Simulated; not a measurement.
**BaTiO₃, single run**

Launch command:

```bash
dft run input.yaml --threads 1 --pin off --max-ram 2560MiB --backend cpu --events-out ev --progress --plain --runs-dir out
```

Input:

```yaml
crystal:
  lattice:
    - [4.03336596, 0.0, 0.0]
    - [0.0, 8.06673191, 0.0]
    - [0.0, 0.0, 4.03336596]
  atoms:
    - { symbol: Ba, position: [0.5, 0.25, 0.5] }
    - { symbol: Ba, position: [0.5, 0.75, 0.5] }
    - { symbol: Ti, position: [0.0, 0.0, 0.0] }
    - { symbol: Ti, position: [0.0, 0.5, 0.0] }
    - { symbol: O, position: [0.5, 0.0, 0.0] }
    - { symbol: O, position: [0.5, 0.5, 0.0] }
    - { symbol: O, position: [0.0, 0.25, 0.0] }
    - { symbol: O, position: [0.0, 0.75, 0.0] }
    - { symbol: O, position: [0.0, 0.0, 0.5] }
    - { symbol: O, position: [0.0, 0.5, 0.5] }
  symmetry: { tolerance: 0.0003 }
kpoints:
  mp_grid: { grid: [5, 3, 5], shift: [0, 0, 0] }
magnetization:
  spin_polarized: false
scf:
  occupations: { method: fermi_dirac }
  max_iter: 100
hamiltonian:
  pseudopotentials: { kind: paw }
  xc: r2scan
basis:
  ecutwfc: "400 K"
output:
  forces: true
  stress: true
  eigenvalues: true
```

Origin of the cell: a database entry, scaled a little.

Output:

```
Error: inconsistent input (basis.ecutwfc, kpoints): the smallest per-k basis holds n_pw = 0 plane waves (k-point 1, counted from 0 among those solved) but the deck needs at least 41 band(s) per channel, and no run solves more bands than the smallest per-k basis has plane waves; raise basis.ecutwfc until the smallest per-k basis, which caps the automatic band count, holds at least 41 plane waves
```

**Question.** Why did it fail?

**Answer.** It holds a cutoff in the wrong unit: `basis.ecutwfc` typed as "400 K". The program refused the input.

Cost: the run behind this (10 atoms in its input) lasted 0.18 s of wall time on one thread of Intel Xeon 6975P-C (Granite Rapids), with a peak memory of 0.1 GiB. The host was shared, and the program was a development build.
